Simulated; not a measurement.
Crystal: SnS.

```
CELL_PARAMETERS angstrom
2.07400 -5.74000 0.00000
2.07400 5.74000 0.00000
0.00000 0.00000 4.17700
ATOMIC_POSITIONS crystal
Sn 0.12000 0.88000 0.75000
Sn 0.88000 0.12000 0.25000
S 0.34900 0.65100 0.75000
S 0.65100 0.34900 0.25000
```

Measurements of this composition are mostly on another form, of space group No. 62.

| Item | Value |
| --- | --- |
| Program | unnamed code |
| Task | single point |
| Functional | PBE |
| Potentials or basis | all-electron LAPW, scalar-relativistic |
| Cutoff | 224 eV (chosen from the basis error) |
| Basis error allowed | 0.001 eV/atom |
| k mesh | 7 × 7 × 7 |
| Occupations | fermi-dirac, width 0.05 eV |
| Spin | no spin polarisation |

On this cell: pressure -1.4 GPa; largest force 0.429 eV/Å; band gap on the k mesh 0.85 eV, indirect (least direct gap 0.98 eV).

The same run follows on a disturbed copy (atoms moved at random, drawn with an rms of 0.05 Å):

```xyz
4
Lattice="2.0740 -5.7400 0.0000 2.0740 5.7400 0.0000 0.0000 0.0000 4.1770" Properties=species:S:1:pos:R:3 pbc="T T T"
Sn    2.1021    4.3450    3.1304
Sn    2.0411   -4.3854    1.0654
S     2.1021    1.7552    3.1298
S     2.0871   -1.7125    1.0504
```

Q: What changes?

A: The energy moves by +1.8 meV/atom; pressure -1.3 GPa; largest force 0.569 eV/Å; band gap on the k mesh 0.85 eV, indirect (least direct gap 0.97 eV).

Forces on the atoms (eV/Å):
```
Sn   0.014 -0.276  0.008
Sn  -0.037  0.567  0.007
S    0.010 -0.122 -0.001
S    0.012 -0.169 -0.014
```

Stress tensor (GPa, compression positive):
```
-1.86 -0.02 -0.02
-0.02 -0.30 -0.06
-0.02 -0.06 -1.87
```

Caveats: spin-orbit coupling is left out, which moves the levels of the heavy elements; an odd mesh through Γ misses points on the zone boundary, where band edges often lie; the cell was measured hot, at 905 K.

Of two timed runs behind this (PBE single point; inputs of 4 atoms), the shorter took 27 s of wall time and the longer 2.2 min, on 2 threads of Arm Neoverse V2. Launch command: `dft run input.yaml --threads 2 --pin off --max-ram 6144MiB --backend cpu --events-out ev --progress --plain --runs-dir out`. The hosts were shared, so the times are rough. The program was a development build.
